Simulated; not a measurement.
# TaS2 (R3m): notebook

The runs below take TaS2 through single point, equation of state, with PBEsol.

Everything below comes from runs of the program. Logs are shortened: lines on timing, memory, paths and dates and some standing lists are left out, and cuts for length are marked.

## 1. Starting point

The structure is trigonal, space group R3m (No. 160). The conventional cell has a = 3.338 Å, b = 3.338 Å, c = 18.985 Å, α = 90.00°, β = 90.00°, γ = 120.00°. Around Ta (site symmetry 3m) lie 6 S at 2.47 Å. S (site symmetry 3m) is surrounded by 3 Ta at 2.47 Å. Around S (site symmetry 3m) lie 3 Ta at 2.47 Å.

Measurements of this composition are mostly on another form, of space group No. 194.

## 2. Single point, PBEsol, 19.13 Å³/atom (volume scaled by 0.94)

File input.yaml:

```yaml
crystal:
  lattice:
    - [1.6347460483, 0.9438210711, 6.1992260361]
    - [-1.6347460483, 0.9438210711, 6.1992260361]
    - [0.0, -1.8876421421, 6.1992260361]
  atoms:
    - { symbol: Ta, position: [0.16674899, 0.16674899, 0.16674899] }
    - { symbol: S, position: [0.41844593, 0.41844593, 0.41844593] }
    - { symbol: S, position: [0.58180508, 0.58180508, 0.58180508] }
kpoints:
  mp_grid: { grid: [9, 9, 9] }
scf:
  occupations: { method: fermi_dirac, width: 0.05 }
hamiltonian:
  xc: pbesol
  pseudopotentials: { kind: all_electron, lapw: { basis_error: 0.002 } }
output:
  forces: true
  stress: true
  eigenvalues: true
```

Potentials or basis: all-electron LAPW, scalar-relativistic.

Launch:

```
dft run input.yaml --threads 2 --pin off --max-ram 6144MiB --backend cpu --events-out ev --progress --plain --runs-dir out
```

Output:

```text
Warning: RAYON_NUM_THREADS=2 ignored (pool sized by the plan → 2); use --threads N
LAPW: plane waves up to 8.253 Å⁻¹, error target 2.0e-3 eV per atom; small_component_spin mean_spin; S in spheres of 1.031 Å, 14 of its electrons in bands, Dirac shells []; Ta in spheres of 1.392 Å, 37 of its electrons in bands, Dirac shells [] (how accurate: hamiltonian.pseudopotentials.lapw.basis_error, Limitations)
Engine: dft, x86_64-unknown-linux-gnu
Pseudopotentials: kind: all_electron
Pseudopotential: Ta, LAPW, valence charge 37, lapw/all_electron/scalar/gaussian/Ta, Koelling and Harmon's equation, gaussian nucleus
Pseudopotential: S, LAPW, valence charge 14, lapw/all_electron/scalar/gaussian/S, Koelling and Harmon's equation, gaussian nucleus
Functional definition: PBEsol
  exchange = pbesol_x
  correlation = pbesol_c
Crystal: 3 atoms, lattice volume = 57.389 Å³
Basis set: ecut = 259.5211591298976 eV, 563 PW (Γ), FFT grids on a1−a3, a2−a3, a3, exchange–correlation at level 2
Bands: 39, of which v1, the nominal top of the filled ones, is band 33 counted from 1 (32 counted from 0)
Symmetry: 6 space group operations
Space group: R3m (ITA 160), of the structure as read, at distance tolerance 3.9e-5 Å
k-points: 85 of 729 (time reversal used)
Non-local potential: Ta, projectors of the file, none
Non-local potential: S, projectors of the file, none
Initial density: superposition of atomic densities (chi_scale 0.1, normalization cell, long waves kept (reshape's long-wave potential 0.28 eV rms))
Initial wavefunctions: plane waves of lowest kinetic energy (no species holds an atomic orbital)
Functional: x = pbesol(κ = 0.804, μ = 0.12345679012345678), c = pbesol(β = 0.046)
iter 1 solved again at ethr=1.93e-3 eV; its pass at ethr=1.00e-1 eV (dr2=1.25e0 eV) is discarded
SCF iter   1: F=—  HF=-446138.265849 eV  |F-HF|=—  |Δ(HF+E_count)|=         —  Δρ=4.16e-2  dr2=1.25e0  ethr=1.93e-3  ⟨swp⟩=2.0  Hψ=22163  notcnv=0
preconditioner: auto → LDOS  [metal: Δε(μ)=0.026 eV  Ē_g=16.417 eV  σ=0.050 eV  W_gap=0.13  n_scr=22 (ndim 8)  ℏωp=27.3 eV  f_vac=0.145  D(μ)=2.43/eV (n_scr^D=22)  β→1.0]
SCF iter   2: F=—  HF=-446137.922889 eV  |F-HF|=—  |Δ(HF+E_count)|=   3.43e-1  Δρ=2.20e-2  dr2=3.93e-1  ethr=1.93e-3  ⟨swp⟩=3.0  Hψ=11205  notcnv=0
iter 3 solved again at ethr=4.62e-5 eV; its pass at ethr=6.04e-4 eV (dr2=3.00e-2 eV) is discarded
SCF iter   3: F=—  HF=-446137.774656 eV  |F-HF|=—  |Δ(HF+E_count)|=   1.48e-1  Δρ=6.10e-3  dr2=3.01e-2  ethr=4.62e-5  ⟨swp⟩=2.0  Hψ=17680  notcnv=0
SCF iter   4: F=—  HF=-446137.728947 eV  |F-HF|=—  |Δ(HF+E_count)|=   4.57e-2  Δρ=3.20e-3  dr2=7.17e-3  ethr=4.62e-5  ⟨swp⟩=2.0  Hψ=9477  notcnv=0
SCF iter   5: F=—  HF=-446137.722626 eV  |F-HF|=—  |Δ(HF+E_count)|=         —  Δρ=1.05e-3  dr2=8.32e-4  ethr=1.10e-5  ⟨swp⟩=2.1  Hψ=9430  notcnv=0
the basis was enlarged: its passes take 4.9 MiB over the memory plan, 2 of 2 planned eigensolver slots
SCF iter   6: F=—  HF=-446137.722350 eV  |F-HF|=—  |Δ(HF+E_count)|=   2.76e-4  Δρ=2.50e-4  dr2=5.21e-5  ethr=1.28e-6  ⟨swp⟩=2.0  Hψ=9416  notcnv=0
SCF iter   7: F=—  HF=-446137.722337 eV  |F-HF|=—  |Δ(HF+E_count)|=   1.29e-5  Δρ=5.37e-5  dr2=1.53e-6  ethr=8.02e-8  ⟨swp⟩=2.0  Hψ=9416  notcnv=0
SCF iter   8: F=—  HF=-446137.722337 eV  |F-HF|=—  |Δ(HF+E_count)|=   8.33e-8  Δρ=1.29e-5  dr2=1.18e-7  ethr=2.36e-9  ⟨swp⟩=2.7  Hψ=9493  notcnv=0
SCF iter   9: F=-446137.722337 eV  HF=-446137.722337 eV  |F-HF|=5.53e-9  |Δ(HF+E_count)|=   8.39e-8  Δρ=4.91e-6  dr2=8.42e-9  ethr=1.81e-10  ⟨swp⟩=2.1  Hψ=9426  notcnv=0
SCF 1 converged in 9 iterations: F = -446137.722337 eV  dr2 = 8.42e-9
SCF converged after 9 iterations
Free energy (F): -446137.722337 eV
Harris-Foulkes:  -446137.722337 eV  (|F-HF|=5.53e-9)
Internal energy: -446137.704829 eV  (E = F + TS)
E sigma→0 (E₀):  -446137.713583 eV
Entropy (-TS):   -0.017508 eV (-5.836 meV/atom)
Fermi energy:    12.085676 eV
--- Per-component energies (eV) ---
  E_band       = -4693.487156
  E_kinetic    = 495543.216568
  E_xc         = -9859.243705
  E_electrostatic = -931821.677691  (all electrons and nuclei)
  E_smearing   = -0.017508  (= −TS)
  E_closure    = 0.000000  (closes the sum)
  E_atoms      = -446115.236460  (free atoms, spherical and without spin; not in F)
  Σ components = -446137.722337   (vs F -446137.722337, Δ=0.00e0)
  Basis errors (estimates in eV, not in F): energy 9.3e-4 per atom: plane waves 8.5e-4 (4.9e-4 summed), levels above the bands 8.6e-75, relativity 5.1e-8, radial functions 8.1e-5, core shells 2.9e-6; eigenvalues (radial functions only) 2.3e-6; not estimated: angular momenta, meshes, grids; target (lapw.basis_error) 2.0e-3; muffin-tin radii S 1.031 Å, Ta 1.392 Å
--- Forces (eV/Å), atoms counted from 1 ---
  atom   1  Ta     0.00000000    -0.00000000    -0.01264826
  atom   2  S      0.00000000    -0.00000000    -0.91802053
  atom   3  S     -0.00000000     0.00000000     0.93065916
  max |Σ_I F_I| component: 9.63e-6 eV/Å
--- Stress (GPa, compression-positive) ---
        4.880100      -0.000000      -0.000000
       -0.000000       4.880100       0.000000
       -0.000000       0.000000       7.450374
  P = ⅓ Tr σ = 5.7369 GPa (57.369 kbar)
--- Band table (eV; the first three rows and the last of 85) ---
  k-point 0: bands = ["-204.2849", "-204.2849", "-204.2709", "-204.2636", "-204.2636", "-192.4902", "-192.4862", "-137.5527", "-137.5527", "-137.5485", "-137.5485", "-137.5179", "-137.5143", "-55.5419", "-22.1477", "-21.9745", "-21.9745", "-7.3882", "-7.3499", "-7.3499", "-7.3497", "-7.3478", "-7.3345", "-7.3345", "-2.3153", "-0.2528", "5.8069", "9.5188", "9.5188", "10.7587", "10.7587", "11.7329", "12.8215", "15.5243", "15.5243", "15.8602", "15.8602", "17.0089", "20.2657"]
  k-point 1: bands = ["-204.2849", "-204.2849", "-204.2709", "-204.2636", "-204.2636", "-192.4902", "-192.4862", "-137.5527", "-137.5527", "-137.5485", "-137.5485", "-137.5179", "-137.5143", "-55.5397", "-22.1387", "-22.0211", "-21.9850", "-7.3852", "-7.3519", "-7.3506", "-7.3486", "-7.3470", "-7.3360", "-7.3348", "-2.1216", "-0.2165", "6.0386", "9.0068", "9.6972", "10.1744", "10.4633", "11.7935", "12.7799", "15.3746", "15.5770", "15.7284", "15.9316", "17.9040", "20.9939"]
  k-point 2: bands = ["-204.2849", "-204.2849", "-204.2709", "-204.2636", "-204.2636", "-192.4902", "-192.4862", "-137.5527", "-137.5527", "-137.5485", "-137.5485", "-137.5179", "-137.5142", "-55.5341", "-22.1373", "-22.1158", "-22.0115", "-7.3775", "-7.3576", "-7.3543", "-7.3453", "-7.3427", "-7.3396", "-7.3354", "-1.5986", "-0.1179", "6.5872", "8.0479", "9.1750", "9.8663", "10.1507", "11.4936", "12.2918", "15.0602", "15.5732", "16.0717", "16.7096", "19.4161", "21.0207"]
  k-point 84: bands = ["-204.2849", "-204.2849", "-204.2709", "-204.2636", "-204.2636", "-192.4902", "-192.4862", "-137.5527", "-137.5527", "-137.5485", "-137.5484", "-137.5179", "-137.5142", "-55.5397", "-22.1388", "-22.0211", "-21.9850", "-7.3851", "-7.3519", "-7.3506", "-7.3486", "-7.3470", "-7.3359", "-7.3348", "-1.9535", "-0.5379", "6.9542", "8.9815", "9.3376", "9.6745", "10.5032", "10.8450", "13.3631", "15.5037", "15.6009", "15.8331", "16.0139", "18.1120", "21.3716"]
```

Wall time 47 s (2 threads of Intel Xeon Platinum 8375C at 2.90GHz (Ice Lake), shared host); peak memory 0.55 GiB.

What came out:

```
Free energy            : -446137.7223 eV
Pressure               : 5.7 GPa
Largest force          : 0.931 eV/Å
Band gap on the k mesh : none (metal or under the smearing width)
```

## 3. Single point, PBEsol, 19.54 Å³/atom (volume scaled by 0.96)

Edit input.yaml of step 2 so:

```diff
@@ -2,5 +2,5 @@
   lattice:
-    - [1.6347460483, 0.9438210711, 6.1992260361]
-    - [-1.6347460483, 0.9438210711, 6.1992260361]
-    - [0.0, -1.8876421421, 6.1992260361]
+    - [1.6462587237, 0.9504679173, 6.2428839959]
+    - [-1.6462587237, 0.9504679173, 6.2428839959]
+    - [0.0, -1.9009358346, 6.2428839959]
   atoms:
```

Potentials or basis: all-electron LAPW, scalar-relativistic.

Launch:

```
dft run input.yaml --threads 2 --pin off --max-ram 6144MiB --backend cpu --events-out ev --progress --plain --runs-dir out
```

Wall time 50 s (2 threads of Intel Xeon Platinum 8375C at 2.90GHz (Ice Lake), shared host); peak memory 0.54 GiB.

Results (log left out):

- Free energy: -446137.7539 eV
- Pressure: 2.6 GPa
- Largest force: 0.566 eV/Å
- Band gap on the k mesh: none (metal or under the smearing width)

## 4. Single point, PBEsol, 19.94 Å³/atom (volume scaled by 0.98)

Edit input.yaml of step 3 so:

```diff
@@ -2,5 +2,5 @@
   lattice:
-    - [1.6462587237, 0.9504679173, 6.2428839959]
-    - [-1.6462587237, 0.9504679173, 6.2428839959]
-    - [0.0, -1.9009358346, 6.2428839959]
+    - [1.657612591, 0.9570230756, 6.2859397289]
+    - [-1.657612591, 0.9570230756, 6.2859397289]
+    - [0.0, -1.9140461512, 6.2859397289]
   atoms:
```

Launch:

```
dft run input.yaml --threads 2 --pin off --max-ram 6144MiB --backend cpu --events-out ev --progress --plain --runs-dir out
```

Run time: 43 s. Hardware: 2 threads of Intel Xeon Platinum 8375C at 2.90GHz (Ice Lake), shared host; peak memory 0.54 GiB.

It converged, with:

```
Free energy            : -446137.7630 eV
Pressure               : -0.2 GPa
Largest force          : 0.229 eV/Å
Band gap on the k mesh : none (metal or under the smearing width)
```

## 5. Single point, PBEsol, 20.35 Å³/atom

Edit input.yaml of step 4 so:

```diff
@@ -2,5 +2,5 @@
   lattice:
-    - [1.657612591, 0.9570230756, 6.2859397289]
-    - [-1.657612591, 0.9570230756, 6.2859397289]
-    - [0.0, -1.9140461512, 6.2859397289]
+    - [1.6688130158, 0.9634896439, 6.328413583]
+    - [-1.6688130158, 0.9634896439, 6.328413583]
+    - [0.0, -1.9269792878, 6.328413583]
   atoms:
```

Launch:

```
dft run input.yaml --threads 2 --pin off --max-ram 6144MiB --backend cpu --events-out ev --progress --plain --runs-dir out
```

It took 45 s on 2 threads of Intel Xeon Platinum 8375C at 2.90GHz (Ice Lake), shared host; peak memory 0.54 GiB.

The run converged. Its results:

* Free energy: -446137.7518 eV
* Pressure: -2.7 GPa
* Largest force: 0.089 eV/Å
* Band gap on the k mesh: none (metal or under the smearing width)

## 6. Single point, PBEsol, 20.76 Å³/atom (volume scaled by 1.02)

Edit input.yaml of step 5 so:

```diff
@@ -2,5 +2,5 @@
   lattice:
-    - [1.6688130158, 0.9634896439, 6.328413583]
-    - [-1.6688130158, 0.9634896439, 6.328413583]
-    - [0.0, -1.9269792878, 6.328413583]
+    - [1.6798650797, 0.969870556, 6.3703248281]
+    - [-1.6798650797, 0.969870556, 6.3703248281]
+    - [0.0, -1.939741112, 6.3703248281]
   atoms:
```

Potentials or basis: all-electron LAPW, scalar-relativistic.

Launch:

```
dft run input.yaml --threads 2 --pin off --max-ram 6144MiB --backend cpu --events-out ev --progress --plain --runs-dir out
```

Run time: 47 s. Hardware: 2 threads of Intel Xeon Platinum 8375C at 2.90GHz (Ice Lake), shared host; peak memory 0.54 GiB.

Results (log left out):

```yaml
Free_energy: -446137.7223 eV
Pressure: -5.0 GPa
Largest_force: 0.378 eV/Å
Band_gap_on_the_k_mesh: none (metal or under the smearing width)
```

## 7. Single point, PBEsol, 21.16 Å³/atom (volume scaled by 1.04)

Edit input.yaml of step 6 so:

```diff
@@ -2,5 +2,5 @@
   lattice:
-    - [1.6798650797, 0.969870556, 6.3703248281]
-    - [-1.6798650797, 0.969870556, 6.3703248281]
-    - [0.0, -1.939741112, 6.3703248281]
+    - [1.6907736002, 0.9761685932, 6.4116917329]
+    - [-1.6907736002, 0.9761685932, 6.4116917329]
+    - [0.0, -1.9523371864, 6.4116917329]
   atoms:
```

Launch:

```
dft run input.yaml --threads 2 --pin off --max-ram 6144MiB --backend cpu --events-out ev --progress --plain --runs-dir out
```

Wall time 47 s (2 threads of Intel Xeon Platinum 8375C at 2.90GHz (Ice Lake), shared host); peak memory 0.54 GiB.

Results (log left out):

| Property | Result |
| --- | --- |
| Free energy | -446137.6765 eV |
| Pressure | -7.0 GPa |
| Largest force | 0.645 eV/Å |
| Band gap on the k mesh | none (metal or under the smearing width) |

## 8. Single point, PBEsol, 21.57 Å³/atom (volume scaled by 1.06)

Edit input.yaml of step 7 so:

```diff
@@ -2,5 +2,5 @@
   lattice:
-    - [1.6907736002, 0.9761685932, 6.4116917329]
-    - [-1.6907736002, 0.9761685932, 6.4116917329]
-    - [0.0, -1.9523371864, 6.4116917329]
+    - [1.7015431491, 0.9823863952, 6.4525316348]
+    - [-1.7015431491, 0.9823863952, 6.4525316348]
+    - [0.0, -1.9647727904, 6.4525316348]
   atoms:
```

Launch:

```
dft run input.yaml --threads 2 --pin off --max-ram 6144MiB --backend cpu --events-out ev --progress --plain --runs-dir out
```

Run time: 44 s. Hardware: 2 threads of Intel Xeon Platinum 8375C at 2.90GHz (Ice Lake), shared host; peak memory 0.53 GiB.

Results (log left out):

```
Free energy            : -446137.6160 eV
Pressure               : -8.8 GPa
Largest force          : 0.894 eV/Å
Band gap on the k mesh : none (metal or under the smearing width)
```

## 9. Equation of state, PBEsol

Potentials or basis: all-electron LAPW, scalar-relativistic.

This step only gathers the single runs of the series.

Results:

```yaml
Equilibrium_volume: 19.91 Å³/atom
Bulk_modulus_at_fixed_shape_and_positions: 131 GPa
Pressure_derivative_of_the_bulk_modulus: 4.2
```

Energy against volume, from the lowest point:
| volume (Å³/atom) | energy (meV/atom) |
| --- | --- |
| 19.130 | 13.55 |
| 19.537 | 3.02 |
| 19.944 | 0.00 |
| 20.351 | 3.74 |
| 20.758 | 13.55 |
| 21.165 | 28.82 |
| 21.572 | 49.00 |

Caveat: the cell was scaled at fixed shape and fractional positions, which overstates the stiffness of a crystal with free parameters, most of all of layers and chains. Spin-orbit coupling is left out, which matters for the levels of Ta.
